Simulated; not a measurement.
Density of states of Sr2IN (R-3m, a = 4.016 Å, b = 4.016 Å, c = 23.240 Å, α = 90.00°, β = 90.00°, γ = 120.00°), in states per eV and primitive cell, averaged over bins of 0.4 eV. Theory: DFT r2SCAN, scalar-relativistic, plane waves, PAW.

Plane waves to 500 eV, a k mesh through Γ of 9×9×9 on the computed 4-atom cell and Gaussian smearing (0.02 eV); no spin polarisation.

The cell is relaxed at this level. The states (both spins) are summed by tetrahedra on a 14×14×14 mesh at the self-consistent density. Energies are bin centres; the table starts no lower than −8 eV and ends at 6 eV, or lower where the solved bands end.

The gap is 2.26 eV at this level, with the zero inside it.

```
E − E_F (eV) total I 5p N 2p Sr 5s Sr 4p
       -5.65   1.12  1.04  0.00   0.06   0.01
       -5.25   2.90  2.56  0.02   0.23   0.03
       -4.85   4.09  3.73  0.03   0.21   0.04
       -4.45   1.54  1.46  0.00   0.03   0.01
       -4.05   1.12  1.07  0.00   0.02   0.00
       -3.65   1.81  1.75  0.01   0.01   0.00
       -3.25   1.56  1.52  0.01   0.00   0.00
       -2.85   0.85  0.82  0.01   0.00   0.00
       -2.45   0.04  0.00  0.03   0.01   0.00
       -2.05   2.51  0.08  1.73   0.43   0.03
       -1.65   4.50  0.14  3.41   0.47   0.06
       -1.25   7.95  0.05  6.85   0.13   0.10
       -0.85   0.00  0.00  0.00   0.00   0.00
       -0.45   0.00  0.00  0.00   0.00   0.00
       -0.05   0.00  0.00  0.00   0.00   0.00
        0.35   0.00  0.00  0.00   0.00   0.00
        0.75   0.00  0.00  0.00   0.00   0.00
        1.15   0.15  0.00  0.00   0.01   0.00
        1.55   1.18  0.00  0.02   0.07   0.00
        1.95   2.81  0.01  0.08   0.21   0.00
        2.35   2.16  0.01  0.06   0.23   0.00
        2.75   3.20  0.02  0.13   0.51   0.01
        3.15   2.48  0.02  0.17   0.51   0.01
        3.55   4.37  0.04  0.21   0.75   0.01
        3.95   4.35  0.06  0.23   0.56   0.01
        4.35   2.91  0.04  0.11   0.36   0.01
        4.75   3.34  0.04  0.12   0.40   0.00
```

The columns after the total are the main Löwdin projections on the occupied valence shells of the potentials; 3 others are left out. The rest of the total lies in those, in shells that are empty in the free atom, which aren't projected, and between the atoms.

Spin-orbit coupling is left out, which matters for the bands of heavy elements.

Cost: 1 run of about 2.8 core-minutes, on Intel Xeon Platinum 8259CL (Skylake/Cascade Lake) (shared hosts).